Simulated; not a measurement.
Ba2LuRuO6: what a change of scf.algorithm, scf.mixing.algorithm, scf.mixing.beta, scf.mixing.ndim does

All numbers are calculated (PBEsol, collinear spin, no spin-orbit coupling; PAW set soft_2, 420 eV, k-mesh 2×2×2), not measured. These are the settings of the reference run.

Cell:

```cif
data_structure
_symmetry_space_group_name_H-M 'P 1'
_symmetry_Int_Tables_number 1
_cell_length_a 5.4542
_cell_length_b 5.4542
_cell_length_c 5.4542
_cell_angle_alpha 90.000
_cell_angle_beta 90.000
_cell_angle_gamma 90.000
_cell_volume 162.25
loop_
_atom_site_label
_atom_site_type_symbol
_atom_site_fract_x
_atom_site_fract_y
_atom_site_fract_z
_atom_site_occupancy
Ba1 Ba 0.08327 0.30438 0.74421 1
Ba2 Ba 0.54301 0.30595 0.26331 1
Lu1 Lu 0.04207 0.75953 0.26947 1
O1 O 0.32035 0.73039 0.53139 1
O2 O 0.77764 0.59832 0.54273 1
O3 O 0.58671 0.06816 0.79796 1
O4 O 0.94954 0.10805 0.34491 1
O5 O 0.33318 0.66423 0.01507 1
O6 O 0.80316 0.57193 0.00028 1
Ru1 Ru 0.57546 0.74579 0.78037 1
```

The reference run of this cell is solved again as a single point with these keys changed:

| key | reference run | changed run |
| --- | --- | --- |
| scf.algorithm | not typed | direct_min |
| scf.mixing.algorithm | not typed | anderson |
| scf.mixing.beta | not typed | 0.05 |
| scf.mixing.ndim | not typed | 4 |

**Question.** How does the changed run end?

**Answer.** 

```
                                    quantity  reference run  changed run
energy, changed less reference (meV an atom)              0          0.0
                              pressure (GPa)            2.3          2.3
                        largest force (eV/Å)           2.11         2.11
                        gap on the mesh (eV)           0.00         0.00
                     moment of the cell (μB)           2.25         2.25
```

The results hardly move, so these settings together matter little here, or the typed value is the one that the program takes anyway. It took 16 iterations.

Caveats: a single point, atoms not relaxed again.

Cost: 4 timed runs behind this (inputs of 10 atoms) needed 14 to 32 s of wall time each, on 8 threads of Arm Neoverse V1. For example: PBEsol single point, 18 s; PBEsol cell relaxation (2 runs), 19 to 32 s each. Launch command: `dft run input.yaml --threads 8 --pin off --max-ram 14336MiB --backend cpu --events-out ev --progress --plain --runs-dir out`. The times give a sense of scale, and aren't a controlled comparison. The hosts were shared with other jobs. The program was a development build.
